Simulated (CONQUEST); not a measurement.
Te2Rh under changes of volume

One of the cells (22.268 Å³/atom); the others are scaled copies at fixed shape and fractional positions:

```
Te Rh
1.0
     6.44100    0.00000    0.00000
     0.00000    6.44100    0.00000
     0.00000    0.00000    6.44100
Te Rh
8 4
Direct
  0.86200 0.13800 0.63800
  0.36200 0.86200 0.86200
  0.13800 0.36200 0.13800
  0.63800 0.63800 0.36200
  0.13800 0.86200 0.36200
  0.63800 0.13800 0.13800
  0.86200 0.63800 0.86200
  0.36200 0.36200 0.63800
  0.50000 0.50000 0.00000
  0.00000 0.50000 0.50000
  0.50000 0.00000 0.50000
  0.00000 0.00000 0.00000
```

| Item | Value |
| --- | --- |
| Program | CONQUEST 1.3 |
| Functional | PBE |
| Potentials or basis | PseudoDojo NC PBE, SZ, grid of 64 × 64 × 64 points |
| k mesh | 4 × 4 × 4 |
| Occupations | fermi-dirac, width 0.05 eV |
| Spin | no spin polarisation |

```csv
volume (Å³/atom),energy over the lowest point (meV/atom),pressure (GPa),largest force (eV/Å)
20.932,357.63,33.1,0.180
21.377,272.14,28.8,0.197
21.823,198.16,24.5,0.213
22.268,?,?,?
22.713,81.68,17.8,0.230
23.159,36.88,14.5,0.249
23.604,0.00,12.1,0.252
```

What does the run at 22.268 Å³/atom give?

Energy over the lowest point 135.36 meV/atom; pressure 20.9 GPa; largest force 0.223 eV/Å.

Worked out: A Birch-Murnaghan fit of order 3 (a polynomial in V^(-2/3)) to the other rows has no minimum within the range. It gives 135.13 meV/atom at 22.268 Å³/atom, against the run's 135.36, and -dE/dV = 20.9 GPa, against 20.9.

Energies are extrapolated to zero smearing.

Caveats: the atomic basis is small; the basis of atomic orbitals isn't converged, which shifts pressures, moduli and gaps.

Time and hardware: 7 timed runs behind this (PBE equation of state) took 31 to 35 s of wall time each (median 34 s), on one thread of AMD EPYC 9R45 (Zen 5). Launch command: `OMP_NUM_THREADS=1 Conquest`. The hosts were shared, so the times are rough.
